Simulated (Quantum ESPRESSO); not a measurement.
# AlRh (Pm-3m) in Quantum ESPRESSO: notebook

Runs on AlRh. Level: PBE. Tasks: phonons.

All numbers are computed with Quantum ESPRESSO 7.5; they aren't measurements. Logs are shortened: lines on timing, memory, paths and dates and some standing lists are left out, and cuts for length are marked.

## Step 1: The structure

It takes space group Pm-3m (No. 221, cubic). The conventional cell has a = 2.977 Å, b = 2.977 Å, c = 2.977 Å, α = 90.00°, β = 90.00°, γ = 90.00°. Around Rh (site symmetry m-3m) lie 8 Al at 2.58 Å. Around Al (site symmetry m-3m) lie 8 Rh at 2.58 Å.

The cell comes from a database or a generator and needn't be the stable form of this composition.

## Step 2: Phonons, PBE

File pw.in:

```
&CONTROL
  calculation = 'scf'
  prefix = 'pwscf'
  outdir = './tmp'
  pseudo_dir = './pseudo'
  tprnfor = .true.
  tstress = .true.
  disk_io = 'low'
/
&SYSTEM
  ibrav = 0
  nat = 2
  ntyp = 2
  ecutwfc = 45
  ecutrho = 360
  nbnd = 15
  occupations = 'smearing'
  smearing = 'mv'
  degauss = 0.01469973
/
&ELECTRONS
  conv_thr = 4d-10
  electron_maxstep = 120
  mixing_beta = 0.5
/
ATOMIC_SPECIES
Rh   102.9055 rh_pbe_v1.4.uspp.F.UPF
Al    26.9815 al_pbe_v1.uspp.F.UPF
CELL_PARAMETERS angstrom
   2.9773224700    0.0000000000    0.0000000000
   0.0000000000    2.9773224700    0.0000000000
   0.0000000000    0.0000000000    2.9773224700
ATOMIC_POSITIONS crystal
Rh     0.5000000000    0.5000000000    0.5000000000
Al     0.0000000000    0.0000000000    0.0000000000
K_POINTS automatic
9 9 9 0 0 0
```

File scf2.in:

```
&CONTROL
  calculation = 'scf'
  prefix = 'pwscf'
  outdir = './tmp'
  pseudo_dir = './pseudo'
  tprnfor = .true.
  tstress = .true.
  disk_io = 'low'
/
&SYSTEM
  ibrav = 0
  nat = 2
  ntyp = 2
  ecutwfc = 45
  ecutrho = 360
  nbnd = 15
  occupations = 'smearing'
  smearing = 'mv'
  degauss = 0.01469973
/
&ELECTRONS
  conv_thr = 1d-13
  electron_maxstep = 120
  mixing_beta = 0.5
  startingpot = 'file'
  startingwfc = 'file'
/
ATOMIC_SPECIES
Rh   102.9055 rh_pbe_v1.4.uspp.F.UPF
Al    26.9815 al_pbe_v1.uspp.F.UPF
CELL_PARAMETERS angstrom
   2.9773224700    0.0000000000    0.0000000000
   0.0000000000    2.9773224700    0.0000000000
   0.0000000000    0.0000000000    2.9773224700
ATOMIC_POSITIONS crystal
Rh     0.5000000000    0.5000000000    0.5000000000
Al     0.0000000000    0.0000000000    0.0000000000
K_POINTS automatic
9 9 9 0 0 0
```

File ph.in:

```
phonons of AlRh
&INPUTPH
  prefix = 'pwscf'
  outdir = './tmp'
  tr2_ph = 1d-18
  fildyn = 'dyn'
  niter_ph = 90
  alpha_mix(1) = 0.4
/
0.0000000000 0.0000000000 0.0000000000
```

File dynmat.in:

```
&INPUT
  fildyn = 'dyn'
  asr = 'crystal'
  filout = 'dynmat.disp'
  fileig = 'dynmat.eig'
/
```

Potentials or basis: GBRV 1.5 PBE.

Run with:

```
$ OMP_NUM_THREADS=1 pw.x -in pw.in > pw.out
$ OMP_NUM_THREADS=1 pw.x -in scf2.in > scf2.out
$ OMP_NUM_THREADS=1 ph.x -in ph.in > ph.out
$ OMP_NUM_THREADS=1 dynmat.x -in dynmat.in > dynmat.out
```

pw.out:

```text
This program is part of the open-source Quantum ESPRESSO suite
     for quantum simulation of materials; please cite
         "P. Giannozzi et al., J. Phys.:Condens. Matter 21 395502 (2009);
         "P. Giannozzi et al., J. Phys.:Condens. Matter 29 465901 (2017);
         "P. Giannozzi et al., J. Chem. Phys. 152 154105 (2020);
     in publications or presentations arising from this work. More details at

     Message from routine setup:
     using ibrav=0 with symmetry is DISCOURAGED, use correct ibrav instead

     G-vector sticks info
     --------------------
     sticks:   dense  smooth     PW     G-vecs:    dense   smooth      PW
     Sum         889     441    145                20377     7153    1309

     Using Slab Decomposition

     bravais-lattice index     =            0
     lattice parameter (alat)  =       5.6263  a.u.
     unit-cell volume          =     178.1042 (a.u.)^3
     number of atoms/cell      =            2
     number of atomic types    =            2
     number of electrons       =        18.00
     number of Kohn-Sham states=           15
     kinetic-energy cutoff     =      45.0000  Ry
     charge density cutoff     =     360.0000  Ry
     scf convergence threshold =      4.0E-10
     mixing beta               =       0.5000
     number of iterations used =            8  plain     mixing
     Exchange-correlation= SLA  PW   PBE  PBE
                           (   1   4   3   4   0   0   0)

     celldm(1)=   5.626324  celldm(2)=   0.000000  celldm(3)=   0.000000
     celldm(4)=   0.000000  celldm(5)=   0.000000  celldm(6)=   0.000000

     crystal axes: (cart. coord. in units of alat)
               a(1) = (   1.000000   0.000000   0.000000 )
               a(2) = (   0.000000   1.000000   0.000000 )
               a(3) = (   0.000000   0.000000   1.000000 )

     reciprocal axes: (cart. coord. in units 2 pi/alat)
               b(1) = (  1.000000  0.000000  0.000000 )
               b(2) = (  0.000000  1.000000  0.000000 )
               b(3) = (  0.000000  0.000000  1.000000 )

     PseudoPot. # 1 for Rh read from file:
     rh_pbe_v1.4.uspp.F.UPF
     Pseudo is Ultrasoft + core correction, Zval = 15.0
     Generated by new atomic code, or converted to UPF format
     Using radial grid of  969 points,  7 beta functions with:
                l(1) =   0
                l(2) =   0
                l(3) =   1
                l(4) =   1
                l(5) =   2
                l(6) =   2
                l(7) =   2
     Q(r) pseudized with  8 coefficients,  rinner =    1.200   1.200   1.200
                                                       1.200   1.200

     PseudoPot. # 2 for Al read from file:
     al_pbe_v1.uspp.F.UPF
     Pseudo is Ultrasoft + core correction, Zval =  3.0
     Generated by new atomic code, or converted to UPF format
     Using radial grid of  893 points,  3 beta functions with:
                l(1) =   0
                l(2) =   1
                l(3) =   2
     Q(r) pseudized with  8 coefficients,  rinner =    0.900   0.900   0.900
                                                       0.900   0.900

     atomic species   valence    mass     pseudopotential
     Rh               15.00   102.90550     Rh( 1.00)
     Al                3.00    26.98150     Al( 1.00)

     48 Sym. Ops., with inversion, found

   Cartesian axes

     site n.     atom                  positions (alat units)
         1        Rh     tau(   1) = (   0.5000000   0.5000000   0.5000000  )
         2        Al     tau(   2) = (   0.0000000   0.0000000   0.0000000  )

     number of k points=    35  Marzari-Vanderbilt smearing, width (Ry)=  0.0147
                       cart. coord. in units 2pi/alat
        k(    1) = (   0.0000000   0.0000000   0.0000000), wk =   0.0027435
        k(    2) = (   0.0000000   0.0000000   0.1111111), wk =   0.0164609
        k(    3) = (   0.0000000   0.0000000   0.2222222), wk =   0.0164609
        k(    4) = (   0.0000000   0.0000000   0.3333333), wk =   0.0164609
        k(    5) = (   0.0000000   0.0000000   0.4444444), wk =   0.0164609
        k(    6) = (   0.0000000   0.1111111   0.1111111), wk =   0.0329218
[... 27 lines left out ...]
        k(   34) = (   0.3333333   0.4444444   0.4444444), wk =   0.0658436
        k(   35) = (   0.4444444   0.4444444   0.4444444), wk =   0.0219479

     Dense  grid:    20377 G-vectors     FFT dimensions: (  36,  36,  36)

     Smooth grid:     7153 G-vectors     FFT dimensions: (  25,  25,  25)

     Initial potential from superposition of free atoms

     starting charge      17.4974, renormalised to      18.0000

     negative rho (up, down):  5.530E-02 0.000E+00
     Starting wfcs are   16 randomized atomic wfcs

     Self-consistent Calculation

     iteration #  1     ecut=    45.00 Ry     beta= 0.50
     Davidson diagonalization with overlap
     ethr =  1.00E-02,  avg # of iterations =  4.6

     negative rho (up, down):  5.753E-02 0.000E+00

     total energy              =    -177.64390647 Ry
     estimated scf accuracy    <       0.96698546 Ry

     iteration #  2     ecut=    45.00 Ry     beta= 0.50
     Davidson diagonalization with overlap
     ethr =  5.37E-03,  avg # of iterations =  2.0

     negative rho (up, down):  5.650E-02 0.000E+00

     total energy              =    -177.89959322 Ry
     estimated scf accuracy    <       1.03014613 Ry

     iteration #  3     ecut=    45.00 Ry     beta= 0.50
     Davidson diagonalization with overlap
     ethr =  5.37E-03,  avg # of iterations =  1.2

     negative rho (up, down):  5.621E-02 0.000E+00

     total energy              =    -178.06509615 Ry
     estimated scf accuracy    <       0.00418731 Ry

     iteration #  4     ecut=    45.00 Ry     beta= 0.50
     Davidson diagonalization with overlap
     ethr =  2.33E-05,  avg # of iterations =  3.5

     negative rho (up, down):  5.636E-02 0.000E+00

     total energy              =    -178.06669834 Ry
     estimated scf accuracy    <       0.00161512 Ry

     iteration #  5     ecut=    45.00 Ry     beta= 0.50
     Davidson diagonalization with overlap
     ethr =  8.97E-06,  avg # of iterations =  1.1

     negative rho (up, down):  5.652E-02 0.000E+00

     total energy              =    -178.06671795 Ry
     estimated scf accuracy    <       0.00017391 Ry

     iteration #  6     ecut=    45.00 Ry     beta= 0.50
     Davidson diagonalization with overlap
     ethr =  9.66E-07,  avg # of iterations =  2.0

     negative rho (up, down):  5.652E-02 0.000E+00

     total energy              =    -178.06674266 Ry
     estimated scf accuracy    <       0.00000051 Ry

     iteration #  7     ecut=    45.00 Ry     beta= 0.50
     Davidson diagonalization with overlap
     ethr =  2.86E-09,  avg # of iterations =  2.9

     negative rho (up, down):  5.653E-02 0.000E+00

     total energy              =    -178.06674294 Ry
     estimated scf accuracy    <       0.00000003 Ry

     iteration #  8     ecut=    45.00 Ry     beta= 0.50
     Davidson diagonalization with overlap
     ethr =  1.77E-10,  avg # of iterations =  2.2

     negative rho (up, down):  5.653E-02 0.000E+00

     total energy              =    -178.06674295 Ry
     estimated scf accuracy    <          3.9E-09 Ry

     iteration #  9     ecut=    45.00 Ry     beta= 0.50
     Davidson diagonalization with overlap
     ethr =  2.19E-11,  avg # of iterations =  1.3

     negative rho (up, down):  5.653E-02 0.000E+00

     End of self-consistent calculation

          k = 0.0000 0.0000 0.0000 (   925 PWs)   bands (ev):

   -30.1868 -30.1868 -30.1868   5.6825  11.6075  11.6075  14.8574  14.8574
    14.8574  21.6296  21.6296  21.6296  26.1490  26.1490  30.1458

          k = 0.0000 0.0000 0.1111 (   908 PWs)   bands (ev):

   -30.2043 -30.1853 -30.1853   5.9162  11.6794  11.6811  14.6309  14.6309
    14.8806  20.4495  22.0467  22.0467  25.7793  27.0254  30.9276

          k = 0.0000 0.0000 0.2222 (   908 PWs)   bands (ev):

   -30.2484 -30.1815 -30.1815   6.5944  11.7584  11.8697  14.1325  14.1325
    14.9400  18.5853  23.1196  23.1196  24.9040  27.9861  32.5016

          k = 0.0000 0.0000 0.3333 (   884 PWs)   bands (ev):

   -30.2983 -30.1772 -30.1772   7.6501  11.4154  12.1033  13.6545  13.6545
    15.0088  17.3166  23.9857  24.5625  24.5625  28.5835  30.3274

          k = 0.0000 0.0000 0.4444 (   888 PWs)   bands (ev):

   -30.3306 -30.1743 -30.1743   8.9577  10.3936  12.2673  13.3777  13.3777
    15.0545  16.8901  23.4167  26.1455  26.1455  28.3948  28.3948

          k = 0.0000 0.1111 0.1111 (   913 PWs)   bands (ev):

   -30.2033 -30.2022 -30.1838   6.1459  11.7434  11.7715  14.3835  14.6041
    14.7147  20.6213  21.0058  22.4532  26.0352  27.5772  31.5231

          k = 0.0000 0.1111 0.2222 (   906 PWs)   bands (ev):

   -30.2467 -30.1988 -30.1800   6.8105  11.8313  11.9652  13.8811  14.1588
    14.7411  18.8547  21.7470  23.5021  25.4701  28.8131  31.3541

          k = 0.0000 0.1111 0.3333 (   898 PWs)   bands (ev):

   -30.2964 -30.1942 -30.1757   7.8398  11.4627  12.2009  13.5390  13.6915
    14.8160  17.4639  22.7491  24.8669  24.9156  29.1880  29.7885

          k = 0.0000 0.1111 0.4444 (   899 PWs)   bands (ev):

   -30.3286 -30.1913 -30.1729   9.1142  10.4377  12.3828  13.3951  13.4187
    14.8668  16.8951  23.2200  25.1202  26.5160  27.4263  28.3842
[... 101 lines left out ...]
          k = 0.2222 0.3333 0.4444 (   920 PWs)   bands (ev):

   -30.3108 -30.2761 -30.2235   9.8205  11.5751  11.8108  13.4013  14.3929
    15.6026  17.4855  20.9831  22.2856  23.5937  25.8997  27.8991

          k = 0.2222 0.4444 0.4444 (   912 PWs)   bands (ev):

   -30.3072 -30.3069 -30.2204   9.8334  11.6552  11.7597  13.3410  15.5208
    16.1258  17.2190  20.1394  20.7391  23.9808  26.7412  26.9418

          k = 0.3333 0.3333 0.3333 (   931 PWs)   bands (ev):

   -30.2761 -30.2734 -30.2734   9.8427  11.5263  11.5263  14.3663  14.3663
    14.7939  20.1327  20.1327  20.5326  25.0759  25.4907  25.4907

          k = 0.3333 0.3333 0.4444 (   919 PWs)   bands (ev):

   -30.3052 -30.2717 -30.2700  10.1241  11.2302  11.3246  14.4366  14.6964
    16.3111  18.2367  20.2601  21.5478  23.6889  24.3390  26.1743

          k = 0.3333 0.4444 0.4444 (   917 PWs)   bands (ev):

   -30.3017 -30.3014 -30.2675  10.2542  11.0545  11.0982  14.6322  15.7238
    17.2091  18.4914  19.3573  20.5121  23.4079  24.9236  24.9747

          k = 0.4444 0.4444 0.4444 (   925 PWs)   bands (ev):

   -30.2983 -30.2979 -30.2979  10.5491  10.7542  10.7542  15.7904  15.7904
    18.2608  18.6998  19.6523  19.6523  23.5011  23.5011  23.9234

     the Fermi energy is    16.4995 ev

!    total energy              =    -178.06674295 Ry
     estimated scf accuracy    <          1.9E-10 Ry
     smearing contrib. (-TS)   =       0.00011494 Ry
     internal energy E=F+TS    =    -178.06685789 Ry

     The total energy is F=E-TS. E is the sum of the following terms:
     one-electron contribution =     -52.09648652 Ry
     hartree contribution      =      39.34264830 Ry
     xc contribution           =     -34.48126512 Ry
     ewald contribution        =    -130.83175455 Ry

     convergence has been achieved in   9 iterations

     negative rho (up, down):  5.653E-02 0.000E+00

     Forces acting on atoms (cartesian axes, Ry/au):

     atom    1 type  1   force =     0.00000000    0.00000000    0.00000000
     atom    2 type  2   force =     0.00000000    0.00000000    0.00000000

     Total force =     0.000000     Total SCF correction =     0.000000

     Computing stress (Cartesian axis) and pressure

     negative rho (up, down):  5.653E-02 0.000E+00
          total   stress  (Ry/bohr**3)                   (kbar)     P=       50.46
   0.00034300   0.00000000   0.00000000           50.46        0.00        0.00
   0.00000000   0.00034300   0.00000000            0.00       50.46        0.00
   0.00000000   0.00000000   0.00034300            0.00        0.00       50.46

=------------------------------------------------------------------------------=
   JOB DONE.
=------------------------------------------------------------------------------=
```

Run time: 90 s. Hardware: 1 thread of Arm Neoverse V2, shared host; peak memory 0.15 GiB.

Results:

```
Free energy                   : -2422.7215 eV
Pressure after relaxing       : 5.1 GPa
Band gap on the k mesh        : none (metal or under the smearing width)
Highest phonon frequency at Γ : 291 cm⁻¹
```

Levels at points of the mesh, in eV from the Fermi level:
| k point | band 5 | band 6 | band 7 | band 8 | band 9 | band 10 | band 11 | band 12 | band 13 | band 14 |
| --- | --- | --- | --- | --- | --- | --- | --- | --- | --- | --- |
| (0.00, 0.00, 0.00) | -4.89 | -4.89 | -1.64 | -1.64 | -1.64 | 5.13 | 5.13 | 5.13 | 9.65 | 9.65 |

Phonon frequencies in cm⁻¹ (negative: imaginary):
| q point | frequencies |
| --- | --- |
| (0.000, 0.000, 0.000) | -2 -2 -2 291 291 291 |

Optical modes at Γ, degenerate ones joined:
```csv
cm⁻¹,components,symmetry,active in
291,3,T1u,IR
```

Caveat: the mesh is thin for the phonons of a metal; the cell is more than 3 GPa from zero pressure, which shifts response properties.

## Step 3: Phonons, PBE

pw.in is that of step 2.

scf2.in is that of step 2.

Edit ph.in of step 2 so:

```diff
@@ -9,2 +9,2 @@
 /
-0.0000000000 0.0000000000 0.0000000000
+0.5000000000 0.5000000000 0.0000000000
```

Potentials or basis: GBRV 1.5 PBE.

Run with:

```
$ OMP_NUM_THREADS=1 pw.x -in pw.in > pw.out
$ OMP_NUM_THREADS=1 pw.x -in scf2.in > scf2.out
$ OMP_NUM_THREADS=1 ph.x -in ph.in > ph.out
```

pw.out:

```text
This program is part of the open-source Quantum ESPRESSO suite
     for quantum simulation of materials; please cite
[... 9 lines left out ...]
     --------------------
     sticks:   dense  smooth     PW     G-vecs:    dense   smooth      PW
     Sum         889     441    145                20377     7153    1309

     Using Slab Decomposition

     bravais-lattice index     =            0
     lattice parameter (alat)  =       5.6263  a.u.
     unit-cell volume          =     178.1042 (a.u.)^3
     number of atoms/cell      =            2
     number of atomic types    =            2
     number of electrons       =        18.00
     number of Kohn-Sham states=           15
     kinetic-energy cutoff     =      45.0000  Ry
     charge density cutoff     =     360.0000  Ry
     scf convergence threshold =      4.0E-10
     mixing beta               =       0.5000
     number of iterations used =            8  plain     mixing
     Exchange-correlation= SLA  PW   PBE  PBE
[... 184 lines left out ...]
          k = 0.0000 0.0000 0.0000 (   925 PWs)   bands (ev):

   -30.1868 -30.1868 -30.1868   5.6825  11.6075  11.6075  14.8574  14.8574
    14.8574  21.6296  21.6296  21.6296  26.1490  26.1490  30.1458
[... 168 lines left out ...]
   -30.2983 -30.2979 -30.2979  10.5491  10.7542  10.7542  15.7904  15.7904
    18.2608  18.6998  19.6523  19.6523  23.5011  23.5011  23.9234

     the Fermi energy is    16.4995 ev

!    total energy              =    -178.06674295 Ry
     estimated scf accuracy    <          1.9E-10 Ry
     smearing contrib. (-TS)   =       0.00011494 Ry
     internal energy E=F+TS    =    -178.06685789 Ry

     The total energy is F=E-TS. E is the sum of the following terms:
     one-electron contribution =     -52.09648652 Ry
     hartree contribution      =      39.34264830 Ry
     xc contribution           =     -34.48126512 Ry
     ewald contribution        =    -130.83175455 Ry

     convergence has been achieved in   9 iterations

     negative rho (up, down):  5.653E-02 0.000E+00

     Forces acting on atoms (cartesian axes, Ry/au):

     atom    1 type  1   force =     0.00000000    0.00000000    0.00000000
     atom    2 type  2   force =     0.00000000    0.00000000    0.00000000

     Total force =     0.000000     Total SCF correction =     0.000000

     Computing stress (Cartesian axis) and pressure

     negative rho (up, down):  5.653E-02 0.000E+00
          total   stress  (Ry/bohr**3)                   (kbar)     P=       50.46
   0.00034300   0.00000000   0.00000000           50.46        0.00        0.00
   0.00000000   0.00034300   0.00000000            0.00       50.46        0.00
   0.00000000   0.00000000   0.00034300            0.00        0.00       50.46

=------------------------------------------------------------------------------=
   JOB DONE.
=------------------------------------------------------------------------------=
```

scf2.out:

```text
This program is part of the open-source Quantum ESPRESSO suite
     for quantum simulation of materials; please cite
[... 9 lines left out ...]
     --------------------
     sticks:   dense  smooth     PW     G-vecs:    dense   smooth      PW
     Sum         889     441    145                20377     7153    1309
[... 371 lines left out ...]
   0.00034346   0.00000000   0.00000000           50.53        0.00        0.00
   0.00000000   0.00034346   0.00000000            0.00       50.53        0.00
   0.00000000   0.00000000   0.00034346            0.00        0.00       50.53

=------------------------------------------------------------------------------=
   JOB DONE.
=------------------------------------------------------------------------------=
```

ph.out:

```text
This program is part of the open-source Quantum ESPRESSO suite
     for quantum simulation of materials; please cite
         "P. Giannozzi et al., J. Phys.:Condens. Matter 21 395502 (2009);
         "P. Giannozzi et al., J. Phys.:Condens. Matter 29 465901 (2017);
         "P. Giannozzi et al., J. Chem. Phys. 152 154105 (2020);
     in publications or presentations arising from this work. More details at

     IMPORTANT: XC functional enforced from input :
[... 377 lines left out ...]
     freq (   5-   6) =        338.4  [cm-1]   --> E_u  X_5' M_5'

     INITIALIZATION:

     DYNAMICAL MATRIX:

      Additional routines

=------------------------------------------------------------------------------=
   JOB DONE.
=------------------------------------------------------------------------------=
```

It took 3.1 min on 1 thread of Arm Neoverse V2, shared host; peak memory 0.15 GiB.

Results:

* Free energy: -2422.7215 eV
* Pressure after relaxing: 5.1 GPa
* Band gap on the k mesh: none (metal or under the smearing width)
* Highest phonon frequency at the q point run: 338 cm⁻¹

Phonon frequencies in cm⁻¹ (negative: imaginary):
```
              q point              frequencies
(0.500, 0.500, 0.000)  113 135 135 261 338 338
```

Phonon modes at q = (0.500, 0.500, 0.000) in reciprocal lattice units:
```tsv
mode	symmetry	cm⁻¹
1	B_1u	113
2	E_u	135
3	E_u	135
4	A_2u	261
5	E_u	338
6	E_u	338
```

Caveat: the mesh is thin for the phonons of a metal; the cell is more than 3 GPa from zero pressure, which shifts response properties; the q point doesn't lie on the k mesh, which can shift a metal's frequencies strongly unless the mesh is converged.

(Part 1 of 2 ends here.)
